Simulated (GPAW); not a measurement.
Write an ASE script for GPAW 26.7.0 that does the following.

```
Task                : relaxation of cell and atoms
Functional          : RPBE
Dispersion          : D3(BJ)
Potentials or basis : the program's PAW data sets (release 1.2.1) made for this functional
Cutoff              : 600 eV
Basis               : pw
k mesh              : 10 × 10 × 5
Occupations         : fermi-dirac, width 0.05 eV
Spin                : no spin polarisation
Maxiter             : 150
Optimizer           : BFGS
Fmax                : 0.02 eV/Å
Max steps           : 40
Convergence         : density=1e-05 forces=0.0001
```

Hf:

```
CELL_PARAMETERS angstrom
3.19670 0.00000 0.00000
-1.59835 2.76842 0.00000
0.00000 0.00000 5.05780
ATOMIC_POSITIONS crystal
Hf 0.66667 0.33333 0.75000
Hf 0.33333 0.66667 0.25000
```

These files were run (other wordings do the same):

run.py

```python
from ase import Atoms
from ase.calculators.mixing import SumCalculator
from ase.filters import FrechetCellFilter
from ase.io import write
from ase.optimize import BFGS
from dftd3.ase import DFTD3
from gpaw import GPAW, PW

atoms = Atoms(['Hf', 'Hf'],
              cell=[[3.1967, 0.0, 0.0],
                    [-1.59835, 2.7684234083, 0.0],
                    [0.0, 0.0, 5.0578]],
              scaled_positions=[[0.6666666667, 0.3333333333, 0.75],
                                [0.3333333333, 0.6666666667, 0.25]],
              pbc=True)

calc = GPAW(mode=PW(600),
            xc='RPBE',
            kpts={'size': (10, 10, 5), 'gamma': True},
            occupations={'name': 'fermi-dirac', 'width': 0.05},
            nbands=24,
            convergence={'density': 1e-05, 'forces': 0.0001},
            maxiter=150,
            txt='gpaw.txt')
atoms.calc = SumCalculator([calc, DFTD3(method='rpbe', damping='d3bj')])
opt = BFGS(FrechetCellFilter(atoms), trajectory='relax.traj', logfile='-')
done = opt.run(fmax=0.02, steps=40)
calc.write('gs.gpw')
write('result.traj', atoms)
print('Converged:', done)
print('Cell:', atoms.cell.cellpar().round(4))
print('Volume:', round(atoms.get_volume(), 4))
print(atoms.get_scaled_positions().round(5))
```

Potentials or basis: the program's PAW data sets (release 1.2.1) made for this functional, pw.

Run with:

```console
$ OMP_NUM_THREADS=1 python run.py
```

It gave:

```
Relaxed volume                         : 18.25 Å³/atom
Relaxed cell                           : a = 2.977 Å, b = 2.977 Å, c = 4.756 Å, α = 90.00°, β = 90.00°, γ = 120.00°
Space group after relaxing (to 0.05 Å) : P6_3/mmc (No. 194)
Energy gained by relaxing              : 352.9 meV/atom
Ionic steps                            : 6
Pressure after relaxing                : 0.1 GPa
Band gap on the k mesh                 : none (metal or under the smearing width)
Dispersion energy per atom             : -4.297 eV
```

Caveat: the real-space grid changes only in steps as the cell moves; the volume moved by over 15 % at a fixed basis, so the end points are rough; the volume moved by -18 % from the deposited cell, more than functionals usually miss; pairwise dispersion overbinds metals, which lowers pressure and volume.

Run time: 2.9 min on 1 thread of Arm Neoverse V1 (shared host), peak memory 0.29 GiB.
